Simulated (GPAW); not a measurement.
# Re (P6_3/mmc) in GPAW: notebook

The runs below take Re through relaxation of cell and atoms, single point, with revPBE, PBE, SCAN+D3(BJ).

Everything below comes from runs of GPAW 26.7.0. Logs are shortened: lines on timing, memory, paths and dates and some standing lists are left out, and cuts for length are marked. The log counts tension as positive stress, the text compression.

## 1. Starting point

It takes space group P6_3/mmc (No. 194, hexagonal). Conventional cell: a = 2.761 Å, b = 2.761 Å, c = 4.458 Å, α = 90.00°, β = 90.00°, γ = 120.00°. Around Re (site symmetry -6m2) lie 12 Re at 2.74 to 2.76 Å.

## 2. Relaxation of cell and atoms, revPBE

File run.py:

```python
from ase.filters import FrechetCellFilter
from ase.io import read, write
from ase.optimize import LBFGS
from gpaw import GPAW, PW

atoms = read('POSCAR')

calc = GPAW(mode=PW(600),
            xc='revPBE',
            kpts={'size': (8, 8, 4), 'gamma': True},
            occupations={'name': 'fermi-dirac', 'width': 0.05},
            nbands=26,
            convergence={'density': 1e-06, 'energy': 1e-06, 'eigenstates': 1e-10},
            maxiter=150,
            txt='gpaw.txt')
atoms.calc = calc
opt = LBFGS(FrechetCellFilter(atoms), trajectory='relax.traj', logfile='-')
done = opt.run(fmax=0.05, steps=100)
calc.write('gs.gpw')
write('result.traj', atoms)
print('Converged:', done)
print('Cell:', atoms.cell.cellpar().round(4))
print('Volume:', round(atoms.get_volume(), 4))
print(atoms.get_scaled_positions().round(5))
```

File POSCAR:

```
Re
1.0
    2.7608000000      0.0000000000      0.0000000000
   -1.3804000000      2.3909229348      0.0000000000
    0.0000000000      0.0000000000      4.4582000000
Re
2
Direct
    0.6666666667      0.3333333333      0.7500000000
    0.3333333333      0.6666666667      0.2500000000
```

Potentials or basis: the program's PAW data sets (release 1.2.1) made for this functional, pw.

Started as:

```console
$ OMP_NUM_THREADS=1 python run.py
```

gpaw.txt:

```text
__  _  _
 | _ |_)|_||  |
 |__||  | ||/\| - 26.7.0

Input parameters:
  mode=PW(ecut=600.0),
  convergence={'density': 1e-06, 'energy': 1e-06, 'eigenstates': 1e-10},
  kpts=MonkhorstPack(size=(8, 8, 4), gamma=True),
  maxiter=150,
  nbands=26,
  occupations=Occupations(name='fermi-dirac', width=0.05),
  xc=XC(name='revPBE')

Diagonalizing LCAO Hamiltonian
Converting LCAO to pw mode

          Re

        Re

Atoms  # Å, Bohr magnetons
|   | symbol |         x |        y |        z |    initial magnetic moments |
|---|--------|-----------|----------|----------|-----------------------------|
| 0 |     Re |  1.380400 | 0.796974 | 3.343650 | ( 0.0000,  0.0000,  0.0000) |
| 1 |     Re | -0.000000 | 1.593949 | 1.114550 | ( 0.0000,  0.0000,  0.0000) |

Unit cell  # Å
| periodic |         x |        y |        z |  lengths |     angles |
|----------|-----------|----------|----------|----------|------------|
|      yes |  2.760800 | 0.000000 | 0.000000 | 2.760800 |  90.000000 |
|      yes | -1.380400 | 2.390923 | 0.000000 | 2.760800 |  90.000000 |
|      yes |  0.000000 | 0.000000 | 4.458200 | 4.458200 | 120.000000 |

Number of symmetries: 12
Symmetry operations  # r_c * U_cc + t_c -> r_c
|    | kind |            matrix            |
|----|------|------------------------------|
|  0 |  σ   |  1, 1, 0,  0,-1, 0,  0, 0, 1 |
|  1 |  S6  |  1, 1, 0, -1, 0, 0,  0, 0,-1 |
|  2 |  E   |  1, 0, 0,  0, 1, 0,  0, 0, 1 |
|  3 |  C2  |  1, 0, 0, -1,-1, 0,  0, 0,-1 |
|  4 |  C2  |  0, 1, 0,  1, 0, 0,  0, 0,-1 |
|  5 |  C3  |  0, 1, 0, -1,-1, 0,  0, 0, 1 |
|  6 |  S6  |  0,-1, 0,  1, 1, 0,  0, 0,-1 |
|  7 |  σ   |  0,-1, 0, -1, 0, 0,  0, 0, 1 |
|  8 |  σ   | -1, 0, 0,  1, 1, 0,  0, 0, 1 |
[... 111 lines left out ...]
SCF iterations
|iter     | |      energy | eigst |  dens |
|---------|-|-------------|-------|-------|
|iter:   1| |  -22.691589 | +0.25 |       |
|iter:   2| |  -22.623392 | -2.52 | -1.21 |
|iter:   3| |  -22.301183 | -1.85 | -1.25 |
|iter:   4| |  -22.316382 | -2.82 | -1.99 |
|iter:   5| |  -22.325022 | -2.78 | -2.33 |
|iter:   6| |  -22.325069 | -4.95 | -3.56 |
|iter:   7| |  -22.325078 | -5.90 | -3.86 |
|iter:   8| |  -22.325079c| -7.04 | -4.39 |
|iter:   9| |  -22.325080c| -7.25 | -4.80 |
|iter:  10| |  -22.325080c| -9.29 | -5.49 |
|iter:  11| |  -22.325080c| -9.79 | -6.22c|
|iter:  12| |  -22.325080c|-10.47c| -6.75c|

Converged in 12 steps
Energy contributions relative to reference atoms: (reference = -907394.401832)

Energy contributions:
  Kinetic:           8.847922
  Coulomb:         -11.967476
  Zero:              0.155225
  External:          0.000000
  Xc:              -19.351090
  Entropy:          -0.019320
  Spinorbit:         0.000000
  ----------------------------
  Free energy:     -22.334740
  Extrapolated:    -22.325080
[... 28 lines left out ...]
No gap
No difference between direct/indirect transitions

Stress tensor  # eV/Ang^3
|         x |         y |         z |
|-----------|-----------|-----------|
| -0.051486 |  0.000000 |  0.000000 |
|  0.000000 | -0.051486 |  0.000000 |
|  0.000000 |  0.000000 | -0.071620 |

Forces  # eV/Ang
|       x |       y |        z |
|---------|---------|----------|
| 0.00000 | 0.00000 | -0.00003 |  # Re   0
| 0.00000 | 0.00000 |  0.00003 |  # Re   1

Interpolating wave functions to new cell

          Re

        Re

Atoms  # Å, Bohr magnetons
|   | symbol |         x |        y |        z |    initial magnetic moments |
|---|--------|-----------|----------|----------|-----------------------------|
| 0 |     Re |  1.387890 | 0.801299 | 3.368913 | ( 0.0000,  0.0000,  0.0000) |
| 1 |     Re | -0.000000 | 1.602597 | 1.122972 | ( 0.0000,  0.0000,  0.0000) |

Unit cell  # Å
| periodic |         x |         y |        z |  lengths |     angles |
|----------|-----------|-----------|----------|----------|------------|
|      yes |  2.775780 | -0.000000 | 0.000000 | 2.775780 |  90.000000 |
|      yes | -1.387890 |  2.403896 | 0.000000 | 2.775780 |  90.000000 |
|      yes |  0.000000 |  0.000000 | 4.491885 | 4.491885 | 120.000000 |

Number of symmetries: 12
Symmetry operations  # r_c * U_cc + t_c -> r_c
|    | kind |            matrix            |
|----|------|------------------------------|
|  0 |  σ   |  1, 1, 0,  0,-1, 0,  0, 0, 1 |
|  1 |  S6  |  1, 1, 0, -1, 0, 0,  0, 0,-1 |
|  2 |  E   |  1, 0, 0,  0, 1, 0,  0, 0, 1 |
|  3 |  C2  |  1, 0, 0, -1,-1, 0,  0, 0,-1 |
|  4 |  C2  |  0, 1, 0,  1, 0, 0,  0, 0,-1 |
|  5 |  C3  |  0, 1, 0, -1,-1, 0,  0, 0, 1 |
|  6 |  S6  |  0,-1, 0,  1, 1, 0,  0, 0,-1 |
|  7 |  σ   |  0,-1, 0, -1, 0, 0,  0, 0, 1 |
|  8 |  σ   | -1, 0, 0,  1, 1, 0,  0, 0, 1 |
[... 111 lines left out ...]
SCF iterations
|iter     | |      energy | eigst |  dens |
|---------|-|-------------|-------|-------|
|iter:   1| |  -22.357546 | -1.48 |       |
|iter:   2| |  -22.355160 | -4.21 | -2.03 |
|iter:   3| |  -22.345104 | -3.39 | -2.08 |
|iter:   4| |  -22.345678 | -4.40 | -2.94 |
|iter:   5| |  -22.346069 | -4.29 | -3.24 |
|iter:   6| |  -22.346072 | -6.17 | -4.28 |
|iter:   7| |  -22.346071c| -7.38 | -4.83 |
|iter:   8| |  -22.346071c| -8.47 | -5.37 |
|iter:   9| |  -22.346071c|-10.22c| -5.91 |
|iter:  10| |  -22.346071c|-10.93c| -6.61c|

Converged in 10 steps
Energy contributions relative to reference atoms: (reference = -907394.401832)

Energy contributions:
  Kinetic:           2.858042
  Coulomb:          -6.866183
  Zero:              0.159578
  External:          0.000000
  Xc:              -18.488206
  Entropy:          -0.018605
  Spinorbit:         0.000000
  ----------------------------
  Free energy:     -22.355373
  Extrapolated:    -22.346071
[... 28 lines left out ...]
No gap
No difference between direct/indirect transitions

Stress tensor  # eV/Ang^3
|         x |         y |         z |
|-----------|-----------|-----------|
| -0.010111 |  0.000000 |  0.000000 |
|  0.000000 | -0.010111 |  0.000000 |
|  0.000000 |  0.000000 | -0.023916 |

Forces  # eV/Ang
|        x |       y |        z |
|----------|---------|----------|
| -0.00000 | 0.00000 | -0.00004 |  # Re   0
|  0.00000 | 0.00000 |  0.00004 |  # Re   1

Interpolating wave functions to new cell

          Re

        Re

Atoms  # Å, Bohr magnetons
|   | symbol |         x |        y |        z |    initial magnetic moments |
|---|--------|-----------|----------|----------|-----------------------------|
| 0 |     Re |  1.390015 | 0.802526 | 3.380964 | ( 0.0000,  0.0000,  0.0000) |
| 1 |     Re | -0.000000 | 1.605051 | 1.126989 | ( 0.0000,  0.0000,  0.0000) |

Unit cell  # Å
| periodic |         x |         y |         z |  lengths |     angles |
|----------|-----------|-----------|-----------|----------|------------|
|      yes |  2.780030 | -0.000000 | -0.000000 | 2.780030 |  90.000000 |
|      yes | -1.390015 |  2.407577 | -0.000000 | 2.780030 |  90.000000 |
|      yes |  0.000000 | -0.000000 |  4.507953 | 4.507953 | 120.000000 |

Number of symmetries: 12
Symmetry operations  # r_c * U_cc + t_c -> r_c
|    | kind |            matrix            |
|----|------|------------------------------|
|  0 |  σ   |  1, 1, 0,  0,-1, 0,  0, 0, 1 |
|  1 |  S6  |  1, 1, 0, -1, 0, 0,  0, 0,-1 |
|  2 |  E   |  1, 0, 0,  0, 1, 0,  0, 0, 1 |
|  3 |  C2  |  1, 0, 0, -1,-1, 0,  0, 0,-1 |
|  4 |  C2  |  0, 1, 0,  1, 0, 0,  0, 0,-1 |
|  5 |  C3  |  0, 1, 0, -1,-1, 0,  0, 0, 1 |
|  6 |  S6  |  0,-1, 0,  1, 1, 0,  0, 0,-1 |
|  7 |  σ   |  0,-1, 0, -1, 0, 0,  0, 0, 1 |
|  8 |  σ   | -1, 0, 0,  1, 1, 0,  0, 0, 1 |
[... 166 lines left out ...]
No gap
No difference between direct/indirect transitions

Stress tensor  # eV/Ang^3
|        x |        y |         z |
|----------|----------|-----------|
| 0.002771 | 0.000000 |  0.000000 |
| 0.000000 | 0.002771 |  0.000000 |
| 0.000000 | 0.000000 | -0.005074 |

Forces  # eV/Ang
|       x |        y |        z |
|---------|----------|----------|
| 0.00000 |  0.00000 | -0.00002 |  # Re   0
| 0.00000 | -0.00000 |  0.00002 |  # Re   1

Interpolating wave functions to new cell

          Re

        Re

Atoms  # Å, Bohr magnetons
|   | symbol |         x |        y |        z |    initial magnetic moments |
|---|--------|-----------|----------|----------|-----------------------------|
| 0 |     Re |  1.389712 | 0.802351 | 3.383718 | ( 0.0000,  0.0000,  0.0000) |
| 1 |     Re | -0.000000 | 1.604702 | 1.127908 | ( 0.0000,  0.0000,  0.0000) |

Unit cell  # Å
| periodic |         x |         y |         z |  lengths |     angles |
|----------|-----------|-----------|-----------|----------|------------|
|      yes |  2.779425 | -0.000000 | -0.000000 | 2.779425 |  90.000000 |
|      yes | -1.389712 |  2.407052 | -0.000000 | 2.779425 |  90.000000 |
|      yes |  0.000000 | -0.000000 |  4.511626 | 4.511626 | 120.000000 |

Number of symmetries: 12
Symmetry operations  # r_c * U_cc + t_c -> r_c
|    | kind |            matrix            |
|----|------|------------------------------|
|  0 |  σ   |  1, 1, 0,  0,-1, 0,  0, 0, 1 |
|  1 |  S6  |  1, 1, 0, -1, 0, 0,  0, 0,-1 |
|  2 |  E   |  1, 0, 0,  0, 1, 0,  0, 0, 1 |
|  3 |  C2  |  1, 0, 0, -1,-1, 0,  0, 0,-1 |
|  4 |  C2  |  0, 1, 0,  1, 0, 0,  0, 0,-1 |
|  5 |  C3  |  0, 1, 0, -1,-1, 0,  0, 0, 1 |
|  6 |  S6  |  0,-1, 0,  1, 1, 0,  0, 0,-1 |
|  7 |  σ   |  0,-1, 0, -1, 0, 0,  0, 0, 1 |
|  8 |  σ   | -1, 0, 0,  1, 1, 0,  0, 0, 1 |
[... 111 lines left out ...]
SCF iterations
|iter     | |      energy | eigst |  dens |
|---------|-|-------------|-------|-------|
|iter:   1| |  -22.348665 | -3.37 |       |
|iter:   2| |  -22.348653 | -6.41 | -3.22 |
|iter:   3| |  -22.348555 | -5.76 | -3.26 |
|iter:   4| |  -22.348550 | -6.86 | -4.06 |
|iter:   5| |  -22.348551c| -7.31 | -4.48 |
|iter:   6| |  -22.348551c| -9.33 | -5.73 |
|iter:   7| |  -22.348551c| -9.98 | -6.08c|
|iter:   8| |  -22.348551c|-10.75c| -7.15c|

Converged in 8 steps
Energy contributions relative to reference atoms: (reference = -907394.401832)

Energy contributions:
  Kinetic:           0.643888
  Coulomb:          -4.983366
  Zero:              0.161155
  External:          0.000000
  Xc:              -18.161311
  Entropy:          -0.017834
  Spinorbit:         0.000000
  ----------------------------
  Free energy:     -22.357468
  Extrapolated:    -22.348551
[... 28 lines left out ...]
No gap
No difference between direct/indirect transitions

Stress tensor  # eV/Ang^3
|        x |        y |         z |
|----------|----------|-----------|
| 0.002549 | 0.000000 |  0.000000 |
| 0.000000 | 0.002549 |  0.000000 |
| 0.000000 | 0.000000 | -0.002219 |

Forces  # eV/Ang
|        x |        y |        z |
|----------|----------|----------|
|  0.00000 | -0.00000 | -0.00002 |  # Re   0
| -0.00000 | -0.00000 |  0.00002 |  # Re   1

# Writing to gs.gpw (mode='')
```

Run time: 50 s. Hardware: 1 thread of Arm Neoverse V2, shared host; peak memory 0.19 GiB.

Results:

* Free energy: -22.3575 eV
* Relaxed volume: 15.09 Å³/atom
* Relaxed cell: a = 2.779 Å, b = 2.779 Å, c = 4.512 Å, α = 90.00°, β = 90.00°, γ = 120.00°
* Space group after relaxing (to 0.05 Å): P6_3/mmc (No. 194)
* Energy gained by relaxing: 11.7 meV/atom
* Ionic steps: 4
* Pressure after relaxing: -0.2 GPa
* Band gap on the k mesh: none (metal or under the smearing width)

Stress tensor (GPa, compression positive):
```
-0.41  0.00  0.00
 0.00 -0.41  0.00
 0.00  0.00  0.36
```

Step by step:
```
step  energy change (eV)  largest force (eV/Å)  pressure (GPa)  volume (Å³)
   1              0.0000                0.0000            9.32        29.43
   2             -0.0210                0.0000            2.36        29.97
   3             -0.0232                0.0000           -0.03        30.17
   4             -0.0235                0.0000           -0.15        30.18
```

Final structure:
```
CELL_PARAMETERS angstrom
2.77942 0.00000 0.00000
-1.38971 2.40705 0.00000
0.00000 0.00000 4.51163
ATOMIC_POSITIONS crystal
Re 0.66667 0.33333 0.75000
Re 0.33333 0.66667 0.25000
```

Caveat: the real-space grid changes only in steps as the cell moves. revPBE gives volumes clearly too large for solids.

(Continued in part 2 of 2.)
